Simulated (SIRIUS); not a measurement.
# Ti3AlN (Pm-3m) in SIRIUS: reference runs, part 3 of 4

SIRIUS 7.12.0.

**6. Equation of state, PBE, 14.24 Å³/atom (volume scaled by 1.02)**

File sirius.json:

```json
{
  "control": {
    "processing_unit": "cpu",
    "std_evp_solver_name": "lapack",
    "gen_evp_solver_name": "lapack",
    "verbosity": 2,
    "print_forces": false,
    "ortho_rf": true,
    "use_second_variation": true,
    "rmt_max": 3.0,
    "num_bands_to_print": 24,
    "save_wf": true
  },
  "parameters": {
    "electronic_structure_method": "full_potential_lapwlo",
    "xc_functionals": ["XC_GGA_X_PBE", "XC_GGA_C_PBE"],
    "core_relativity": "dirac",
    "valence_relativity": "iora",
    "num_fv_states": 42,
    "smearing": "fermi_dirac",
    "smearing_width": 0.0018374661,
    "pw_cutoff": 24,
    "gk_cutoff": 4.67,
    "lmax_apw": 12,
    "lmax_rho": 8,
    "lmax_pot": 8,
    "num_mag_dims": 0,
    "auto_rmt": 0,
    "ngridk": [7, 7, 7],
    "shiftk": [0, 0, 0],
    "num_dft_iter": 80,
    "energy_tol": 1e-07,
    "density_tol": 1e-05,
    "use_symmetry": true
  },
  "settings": {"tol_ne": 1e-10},
  "iterative_solver": {"type": "exact"},
  "mixer": {"type": "anderson", "beta": 0.5, "max_history": 8},
  "unit_cell": {
    "lattice_vectors": [[7.8315434856, 0.0, 0.0], [0.0, 7.8315434856, 0.0], [0.0, 0.0, 7.8315434856]],
    "atom_types": ["Al", "N", "Ti"],
    "atom_files": {"Al": "Al.json", "N": "N.json", "Ti": "Ti.json"},
    "atoms": {"Al": [[0.0, 0.0, 0.0]], "N": [[0.5, 0.5, 0.5]], "Ti": [[0.0, 0.5, 0.5], [0.5, 0.5, 0.0], [0.5, 0.0, 0.5]]}
  }
}
```

File Al.json:

```json
{
  "name": "aluminium",
  "symbol": "Al",
  "number": 13,
  "mass": 26.9815386,
  "rmin": 1e-06,
  "rmt": 2.15,
  "nrmt": 800,
  "rinf": 20.43,
  "core": "1s",
  "valence": [
    {"basis": [{"enu": 0.12, "dme": 0, "n": 0, "auto": 0}, {"enu": 0.12, "dme": 1, "n": 0, "auto": 0}]},
    {"l": 0, "n": 1, "basis": [{"enu": 0.1774, "dme": 0, "n": 0, "auto": 0}]},
    {"l": 1, "n": 2, "basis": [{"enu": 0.22, "dme": 0, "n": 0, "auto": 0}]},
    {"l": 2, "n": 3, "basis": [{"enu": 0.22, "dme": 0, "n": 0, "auto": 0}]},
    {"l": 3, "n": 4, "basis": [{"enu": 0.22, "dme": 0, "n": 0, "auto": 0}]}
  ],
  "lo": [
    {
      "l": 0,
      "basis": [{"enu": 0.1774, "dme": 0, "n": 0, "auto": 0}, {"enu": 0.1774, "dme": 1, "n": 0, "auto": 0}]
    },
    {
      "l": 0,
      "basis": [{"enu": -3.625, "dme": 0, "n": 2, "auto": 1}, {"enu": -3.625, "dme": 1, "n": 2, "auto": 1}]
    },
    {
      "l": 0,
      "basis": [{"enu": -3.625, "dme": 1, "n": 2, "auto": 1}, {"enu": 0.1774, "dme": 0, "n": 0, "auto": 0}]
    },
    {
      "l": 0,
      "basis": [{"enu": 0.1774, "dme": 0, "n": 0, "auto": 0}, {"enu": 3.6387, "dme": 0, "n": 0, "auto": 0}]
    },
    {"l": 1, "basis": [{"enu": 0.22, "dme": 0, "n": 0, "auto": 0}, {"enu": 0.22, "dme": 1, "n": 0, "auto": 0}]},
    {
      "l": 1,
      "basis": [{"enu": -2.2397, "dme": 0, "n": 2, "auto": 1}, {"enu": -2.2397, "dme": 1, "n": 2, "auto": 1}]
    },
    {
      "l": 1,
      "basis": [{"enu": -2.2397, "dme": 1, "n": 2, "auto": 1}, {"enu": 0.22, "dme": 0, "n": 0, "auto": 0}]
    },
    {"l": 1, "basis": [{"enu": 0.22, "dme": 0, "n": 0, "auto": 0}, {"enu": 4.2005, "dme": 0, "n": 0, "auto": 0}]},
    {"l": 2, "basis": [{"enu": 0.22, "dme": 0, "n": 0, "auto": 0}, {"enu": 0.22, "dme": 1, "n": 0, "auto": 0}]},
    {"l": 2, "basis": [{"enu": 0.22, "dme": 1, "n": 0, "auto": 0}, {"enu": 0.22, "dme": 2, "n": 0, "auto": 0}]},
    {"l": 2, "basis": [{"enu": 0.22, "dme": 0, "n": 0, "auto": 0}, {"enu": 3.5948, "dme": 0, "n": 0, "auto": 0}]},
    {"l": 3, "basis": [{"enu": 0.22, "dme": 0, "n": 0, "auto": 0}, {"enu": 0.22, "dme": 1, "n": 0, "auto": 0}]}
  ],
  "free_atom": [... radial grid and density of the free atom, the start of the SCF ...]
}
```

File N.json:

```json
{
  "name": "nitrogen",
  "symbol": "N",
  "number": 7,
  "mass": 14.0067,
  "rmin": 1e-06,
  "rmt": 1.5,
  "nrmt": 800,
  "rinf": 13.03,
  "core": "1s",
  "valence": [
    {"basis": [{"enu": 0.12, "dme": 0, "n": 0, "auto": 0}, {"enu": 0.12, "dme": 1, "n": 0, "auto": 0}]},
    {"l": 0, "n": 1, "basis": [{"enu": 0.0648, "dme": 0, "n": 0, "auto": 0}]},
    {"l": 1, "n": 2, "basis": [{"enu": 0.22, "dme": 0, "n": 0, "auto": 0}]},
    {"l": 2, "n": 3, "basis": [{"enu": 0.22, "dme": 0, "n": 0, "auto": 0}]},
    {"l": 3, "n": 4, "basis": [{"enu": 0.22, "dme": 0, "n": 0, "auto": 0}]}
  ],
  "lo": [
    {
      "l": 0,
      "basis": [{"enu": 0.0648, "dme": 0, "n": 0, "auto": 0}, {"enu": 0.0648, "dme": 1, "n": 0, "auto": 0}]
    },
    {
      "l": 0,
      "basis": [{"enu": 0.0648, "dme": 1, "n": 0, "auto": 0}, {"enu": 0.0648, "dme": 2, "n": 0, "auto": 0}]
    },
    {
      "l": 0,
      "basis": [{"enu": 0.0648, "dme": 0, "n": 0, "auto": 0}, {"enu": 5.3981, "dme": 0, "n": 0, "auto": 0}]
    },
    {"l": 1, "basis": [{"enu": 0.22, "dme": 0, "n": 0, "auto": 0}, {"enu": 0.22, "dme": 1, "n": 0, "auto": 0}]},
    {"l": 1, "basis": [{"enu": 0.22, "dme": 1, "n": 0, "auto": 0}, {"enu": 0.22, "dme": 2, "n": 0, "auto": 0}]},
    {"l": 1, "basis": [{"enu": 0.22, "dme": 0, "n": 0, "auto": 0}, {"enu": 6.3533, "dme": 0, "n": 0, "auto": 0}]},
    {"l": 2, "basis": [{"enu": 0.22, "dme": 0, "n": 0, "auto": 0}, {"enu": 0.22, "dme": 1, "n": 0, "auto": 0}]},
    {"l": 2, "basis": [{"enu": 0.22, "dme": 1, "n": 0, "auto": 0}, {"enu": 0.22, "dme": 2, "n": 0, "auto": 0}]},
    {"l": 2, "basis": [{"enu": 0.22, "dme": 0, "n": 0, "auto": 0}, {"enu": 7.1533, "dme": 0, "n": 0, "auto": 0}]},
    {"l": 3, "basis": [{"enu": 0.22, "dme": 0, "n": 0, "auto": 0}, {"enu": 0.22, "dme": 1, "n": 0, "auto": 0}]}
  ],
  "free_atom": [... radial grid and density of the free atom, the start of the SCF ...]
}
```

File Ti.json:

```json
{
  "name": "titanium",
  "symbol": "Ti",
  "number": 22,
  "mass": 47.867,
  "rmin": 1e-06,
  "rmt": 2.25,
  "nrmt": 800,
  "rinf": 17.51,
  "core": "1s2s2p",
  "valence": [
    {"basis": [{"enu": 0.12, "dme": 0, "n": 0, "auto": 0}, {"enu": 0.12, "dme": 1, "n": 0, "auto": 0}]},
    {"l": 0, "n": 1, "basis": [{"enu": 0.22, "dme": 0, "n": 0, "auto": 0}]},
    {"l": 1, "n": 2, "basis": [{"enu": 0.22, "dme": 0, "n": 0, "auto": 0}]},
    {"l": 2, "n": 3, "basis": [{"enu": 0.22, "dme": 0, "n": 0, "auto": 0}]},
    {"l": 3, "n": 4, "basis": [{"enu": 0.22, "dme": 0, "n": 0, "auto": 0}]}
  ],
  "lo": [
    {"l": 0, "basis": [{"enu": 0.22, "dme": 0, "n": 0, "auto": 0}, {"enu": 0.22, "dme": 1, "n": 0, "auto": 0}]},
    {
      "l": 0,
      "basis": [{"enu": -1.9003, "dme": 0, "n": 3, "auto": 1}, {"enu": -1.9003, "dme": 1, "n": 3, "auto": 1}]
    },
    {
      "l": 0,
      "basis": [{"enu": -1.9003, "dme": 1, "n": 3, "auto": 1}, {"enu": 0.22, "dme": 0, "n": 0, "auto": 0}]
    },
    {"l": 0, "basis": [{"enu": 0.22, "dme": 0, "n": 0, "auto": 0}, {"enu": 3.3805, "dme": 0, "n": 0, "auto": 0}]},
    {"l": 1, "basis": [{"enu": 0.22, "dme": 0, "n": 0, "auto": 0}, {"enu": 0.22, "dme": 1, "n": 0, "auto": 0}]},
    {
      "l": 1,
      "basis": [{"enu": -1.0403, "dme": 0, "n": 3, "auto": 1}, {"enu": -1.0403, "dme": 1, "n": 3, "auto": 1}]
    },
    {
      "l": 1,
      "basis": [{"enu": -1.0403, "dme": 1, "n": 3, "auto": 1}, {"enu": 0.22, "dme": 0, "n": 0, "auto": 0}]
    },
    {"l": 1, "basis": [{"enu": 0.22, "dme": 0, "n": 0, "auto": 0}, {"enu": 3.8546, "dme": 0, "n": 0, "auto": 0}]},
    {"l": 2, "basis": [{"enu": 0.22, "dme": 0, "n": 0, "auto": 0}, {"enu": 0.22, "dme": 1, "n": 0, "auto": 0}]},
    {"l": 2, "basis": [{"enu": 0.22, "dme": 1, "n": 0, "auto": 0}, {"enu": 0.22, "dme": 2, "n": 0, "auto": 0}]},
    {"l": 2, "basis": [{"enu": 0.22, "dme": 0, "n": 0, "auto": 0}, {"enu": 3.3015, "dme": 0, "n": 0, "auto": 0}]},
    {"l": 3, "basis": [{"enu": 0.22, "dme": 0, "n": 0, "auto": 0}, {"enu": 0.22, "dme": 1, "n": 0, "auto": 0}]},
    {"l": 3, "basis": [{"enu": 0.22, "dme": 0, "n": 0, "auto": 0}, {"enu": 3.657, "dme": 0, "n": 0, "auto": 0}]}
  ],
  "free_atom": [... radial grid and density of the free atom, the start of the SCF ...]
}
```

File sirius_start.json:

```json
{
  "control": {
    "processing_unit": "cpu",
    "std_evp_solver_name": "lapack",
    "gen_evp_solver_name": "lapack",
    "verbosity": 1,
    "print_forces": false,
    "ortho_rf": true,
    "use_second_variation": true,
    "rmt_max": 3.0,
    "num_bands_to_print": 24,
    "save_wf": false
  },
  "parameters": {
    "electronic_structure_method": "full_potential_lapwlo",
    "xc_functionals": ["XC_LDA_X", "XC_LDA_C_PW"],
    "core_relativity": "dirac",
    "valence_relativity": "iora",
    "num_fv_states": 42,
    "smearing": "fermi_dirac",
    "smearing_width": 0.0055123983,
    "pw_cutoff": 24,
    "gk_cutoff": 3.73,
    "lmax_apw": 12,
    "lmax_rho": 8,
    "lmax_pot": 8,
    "num_mag_dims": 0,
    "auto_rmt": 0,
    "ngridk": [3, 3, 3],
    "shiftk": [0, 0, 0],
    "num_dft_iter": 30,
    "energy_tol": 0.01,
    "density_tol": 0.05,
    "use_symmetry": true
  },
  "settings": {"tol_ne": 1e-10},
  "iterative_solver": {"type": "exact"},
  "mixer": {"type": "anderson", "beta": 0.5, "max_history": 8},
  "unit_cell": {
    "lattice_vectors": [[7.8315434856, 0.0, 0.0], [0.0, 7.8315434856, 0.0], [0.0, 0.0, 7.8315434856]],
    "atom_types": ["Al", "N", "Ti"],
    "atom_files": {"Al": "Al.json", "N": "N.json", "Ti": "Ti.json"},
    "atoms": {"Al": [[0.0, 0.0, 0.0]], "N": [[0.5, 0.5, 0.5]], "Ti": [[0.0, 0.5, 0.5], [0.5, 0.5, 0.0], [0.5, 0.0, 0.5]]}
  }
}
```

Potentials or basis: all-electron FP-LAPW, apw+lo standard.

Run with:

```bash
> OMP_NUM_THREADS=2 sirius.scf --input=sirius_start.json --output=start.json
> OMP_NUM_THREADS=2 sirius.scf --input=sirius.json --output=output.json --task=1
```

Wall time 4.7 min (2 threads of Arm Neoverse V2, shared host); peak memory 1.1 GiB.

It converged, with:

```yaml
Free_energy: -77803.1731 eV
Band_gap_on_the_k_mesh: none (metal or under the smearing width)
All_electrons_inside_the_program's_atomic_spheres: Ti 20.12; Al 11.15; N 5.68 (radii Al 2.15, N 1.5, Ti 2.25 bohr)
```

**7. Equation of state, PBE, 14.51 Å³/atom (volume scaled by 1.04)**

Changes to sirius.json since step 6:

```diff
@@ -39,3 +39,3 @@
   "unit_cell": {
-    "lattice_vectors": [[7.8315434856, 0.0, 0.0], [0.0, 7.8315434856, 0.0], [0.0, 0.0, 7.8315434856]],
+    "lattice_vectors": [[7.8823990891, 0.0, 0.0], [0.0, 7.8823990891, 0.0], [0.0, 0.0, 7.8823990891]],
     "atom_types": ["Al", "N", "Ti"],
```

File Al.json:

```json
{
  "name": "aluminium",
  "symbol": "Al",
  "number": 13,
  "mass": 26.9815386,
  "rmin": 1e-06,
  "rmt": 2.15,
  "nrmt": 800,
  "rinf": 20.43,
  "core": "1s",
  "valence": [
    {"basis": [{"enu": 0.11, "dme": 0, "n": 0, "auto": 0}, {"enu": 0.11, "dme": 1, "n": 0, "auto": 0}]},
    {"l": 0, "n": 1, "basis": [{"enu": 0.1673, "dme": 0, "n": 0, "auto": 0}]},
    {"l": 1, "n": 2, "basis": [{"enu": 0.21, "dme": 0, "n": 0, "auto": 0}]},
    {"l": 2, "n": 3, "basis": [{"enu": 0.21, "dme": 0, "n": 0, "auto": 0}]},
    {"l": 3, "n": 4, "basis": [{"enu": 0.21, "dme": 0, "n": 0, "auto": 0}]}
  ],
  "lo": [
    {
      "l": 0,
      "basis": [{"enu": 0.1673, "dme": 0, "n": 0, "auto": 0}, {"enu": 0.1673, "dme": 1, "n": 0, "auto": 0}]
    },
    {
      "l": 0,
      "basis": [{"enu": -3.635, "dme": 0, "n": 2, "auto": 1}, {"enu": -3.635, "dme": 1, "n": 2, "auto": 1}]
    },
    {
      "l": 0,
      "basis": [{"enu": -3.635, "dme": 1, "n": 2, "auto": 1}, {"enu": 0.1673, "dme": 0, "n": 0, "auto": 0}]
    },
    {
      "l": 0,
      "basis": [{"enu": 0.1673, "dme": 0, "n": 0, "auto": 0}, {"enu": 3.6287, "dme": 0, "n": 0, "auto": 0}]
    },
    {"l": 1, "basis": [{"enu": 0.21, "dme": 0, "n": 0, "auto": 0}, {"enu": 0.21, "dme": 1, "n": 0, "auto": 0}]},
    {
      "l": 1,
      "basis": [{"enu": -2.2497, "dme": 0, "n": 2, "auto": 1}, {"enu": -2.2497, "dme": 1, "n": 2, "auto": 1}]
    },
    {
      "l": 1,
      "basis": [{"enu": -2.2497, "dme": 1, "n": 2, "auto": 1}, {"enu": 0.21, "dme": 0, "n": 0, "auto": 0}]
    },
    {"l": 1, "basis": [{"enu": 0.21, "dme": 0, "n": 0, "auto": 0}, {"enu": 4.1905, "dme": 0, "n": 0, "auto": 0}]},
    {"l": 2, "basis": [{"enu": 0.21, "dme": 0, "n": 0, "auto": 0}, {"enu": 0.21, "dme": 1, "n": 0, "auto": 0}]},
    {"l": 2, "basis": [{"enu": 0.21, "dme": 1, "n": 0, "auto": 0}, {"enu": 0.21, "dme": 2, "n": 0, "auto": 0}]},
    {"l": 2, "basis": [{"enu": 0.21, "dme": 0, "n": 0, "auto": 0}, {"enu": 3.5848, "dme": 0, "n": 0, "auto": 0}]},
    {"l": 3, "basis": [{"enu": 0.21, "dme": 0, "n": 0, "auto": 0}, {"enu": 0.21, "dme": 1, "n": 0, "auto": 0}]}
  ],
  "free_atom": [... radial grid and density of the free atom, the start of the SCF ...]
}
```

File N.json:

```json
{
  "name": "nitrogen",
  "symbol": "N",
  "number": 7,
  "mass": 14.0067,
  "rmin": 1e-06,
  "rmt": 1.5,
  "nrmt": 800,
  "rinf": 13.03,
  "core": "1s",
  "valence": [
    {"basis": [{"enu": 0.11, "dme": 0, "n": 0, "auto": 0}, {"enu": 0.11, "dme": 1, "n": 0, "auto": 0}]},
    {"l": 0, "n": 1, "basis": [{"enu": 0.0548, "dme": 0, "n": 0, "auto": 0}]},
    {"l": 1, "n": 2, "basis": [{"enu": 0.21, "dme": 0, "n": 0, "auto": 0}]},
    {"l": 2, "n": 3, "basis": [{"enu": 0.21, "dme": 0, "n": 0, "auto": 0}]},
    {"l": 3, "n": 4, "basis": [{"enu": 0.21, "dme": 0, "n": 0, "auto": 0}]}
  ],
  "lo": [
    {
      "l": 0,
      "basis": [{"enu": 0.0548, "dme": 0, "n": 0, "auto": 0}, {"enu": 0.0548, "dme": 1, "n": 0, "auto": 0}]
    },
    {
      "l": 0,
      "basis": [{"enu": 0.0548, "dme": 1, "n": 0, "auto": 0}, {"enu": 0.0548, "dme": 2, "n": 0, "auto": 0}]
    },
    {
      "l": 0,
      "basis": [{"enu": 0.0548, "dme": 0, "n": 0, "auto": 0}, {"enu": 5.3881, "dme": 0, "n": 0, "auto": 0}]
    },
    {"l": 1, "basis": [{"enu": 0.21, "dme": 0, "n": 0, "auto": 0}, {"enu": 0.21, "dme": 1, "n": 0, "auto": 0}]},
    {"l": 1, "basis": [{"enu": 0.21, "dme": 1, "n": 0, "auto": 0}, {"enu": 0.21, "dme": 2, "n": 0, "auto": 0}]},
    {"l": 1, "basis": [{"enu": 0.21, "dme": 0, "n": 0, "auto": 0}, {"enu": 6.3433, "dme": 0, "n": 0, "auto": 0}]},
    {"l": 2, "basis": [{"enu": 0.21, "dme": 0, "n": 0, "auto": 0}, {"enu": 0.21, "dme": 1, "n": 0, "auto": 0}]},
    {"l": 2, "basis": [{"enu": 0.21, "dme": 1, "n": 0, "auto": 0}, {"enu": 0.21, "dme": 2, "n": 0, "auto": 0}]},
    {"l": 2, "basis": [{"enu": 0.21, "dme": 0, "n": 0, "auto": 0}, {"enu": 7.1433, "dme": 0, "n": 0, "auto": 0}]},
    {"l": 3, "basis": [{"enu": 0.21, "dme": 0, "n": 0, "auto": 0}, {"enu": 0.21, "dme": 1, "n": 0, "auto": 0}]}
  ],
  "free_atom": [... radial grid and density of the free atom, the start of the SCF ...]
}
```

File Ti.json:

```json
{
  "name": "titanium",
  "symbol": "Ti",
  "number": 22,
  "mass": 47.867,
  "rmin": 1e-06,
  "rmt": 2.25,
  "nrmt": 800,
  "rinf": 17.51,
  "core": "1s2s2p",
  "valence": [
    {"basis": [{"enu": 0.11, "dme": 0, "n": 0, "auto": 0}, {"enu": 0.11, "dme": 1, "n": 0, "auto": 0}]},
    {"l": 0, "n": 1, "basis": [{"enu": 0.21, "dme": 0, "n": 0, "auto": 0}]},
    {"l": 1, "n": 2, "basis": [{"enu": 0.21, "dme": 0, "n": 0, "auto": 0}]},
    {"l": 2, "n": 3, "basis": [{"enu": 0.21, "dme": 0, "n": 0, "auto": 0}]},
    {"l": 3, "n": 4, "basis": [{"enu": 0.21, "dme": 0, "n": 0, "auto": 0}]}
  ],
  "lo": [
    {"l": 0, "basis": [{"enu": 0.21, "dme": 0, "n": 0, "auto": 0}, {"enu": 0.21, "dme": 1, "n": 0, "auto": 0}]},
    {
      "l": 0,
      "basis": [{"enu": -1.9103, "dme": 0, "n": 3, "auto": 1}, {"enu": -1.9103, "dme": 1, "n": 3, "auto": 1}]
    },
    {
      "l": 0,
      "basis": [{"enu": -1.9103, "dme": 1, "n": 3, "auto": 1}, {"enu": 0.21, "dme": 0, "n": 0, "auto": 0}]
    },
    {"l": 0, "basis": [{"enu": 0.21, "dme": 0, "n": 0, "auto": 0}, {"enu": 3.3705, "dme": 0, "n": 0, "auto": 0}]},
    {"l": 1, "basis": [{"enu": 0.21, "dme": 0, "n": 0, "auto": 0}, {"enu": 0.21, "dme": 1, "n": 0, "auto": 0}]},
    {
      "l": 1,
      "basis": [{"enu": -1.0503, "dme": 0, "n": 3, "auto": 1}, {"enu": -1.0503, "dme": 1, "n": 3, "auto": 1}]
    },
    {
      "l": 1,
      "basis": [{"enu": -1.0503, "dme": 1, "n": 3, "auto": 1}, {"enu": 0.21, "dme": 0, "n": 0, "auto": 0}]
    },
    {"l": 1, "basis": [{"enu": 0.21, "dme": 0, "n": 0, "auto": 0}, {"enu": 3.8446, "dme": 0, "n": 0, "auto": 0}]},
    {"l": 2, "basis": [{"enu": 0.21, "dme": 0, "n": 0, "auto": 0}, {"enu": 0.21, "dme": 1, "n": 0, "auto": 0}]},
    {"l": 2, "basis": [{"enu": 0.21, "dme": 1, "n": 0, "auto": 0}, {"enu": 0.21, "dme": 2, "n": 0, "auto": 0}]},
    {"l": 2, "basis": [{"enu": 0.21, "dme": 0, "n": 0, "auto": 0}, {"enu": 3.2915, "dme": 0, "n": 0, "auto": 0}]},
    {"l": 3, "basis": [{"enu": 0.21, "dme": 0, "n": 0, "auto": 0}, {"enu": 0.21, "dme": 1, "n": 0, "auto": 0}]},
    {"l": 3, "basis": [{"enu": 0.21, "dme": 0, "n": 0, "auto": 0}, {"enu": 3.647, "dme": 0, "n": 0, "auto": 0}]}
  ],
  "free_atom": [... radial grid and density of the free atom, the start of the SCF ...]
}
```

Changes to sirius_start.json since step 6:

```diff
@@ -39,3 +39,3 @@
   "unit_cell": {
-    "lattice_vectors": [[7.8315434856, 0.0, 0.0], [0.0, 7.8315434856, 0.0], [0.0, 0.0, 7.8315434856]],
+    "lattice_vectors": [[7.8823990891, 0.0, 0.0], [0.0, 7.8823990891, 0.0], [0.0, 0.0, 7.8823990891]],
     "atom_types": ["Al", "N", "Ti"],
```

Run with:

```bash
> OMP_NUM_THREADS=2 sirius.scf --input=sirius_start.json --output=start.json
> OMP_NUM_THREADS=2 sirius.scf --input=sirius.json --output=output.json --task=1
```

Wall time 4.6 min (2 threads of Arm Neoverse V2, shared host); peak memory 1.1 GiB.

Results (log left out):

| Property | Result |
| --- | --- |
| Free energy | -77803.1429 eV |
| Band gap on the k mesh | none (metal or under the smearing width) |
| All electrons inside the program's atomic spheres | Ti 20.10; Al 11.14; N 5.67 (radii Al 2.15, N 1.5, Ti 2.25 bohr) |

[end of part 3 of 4]
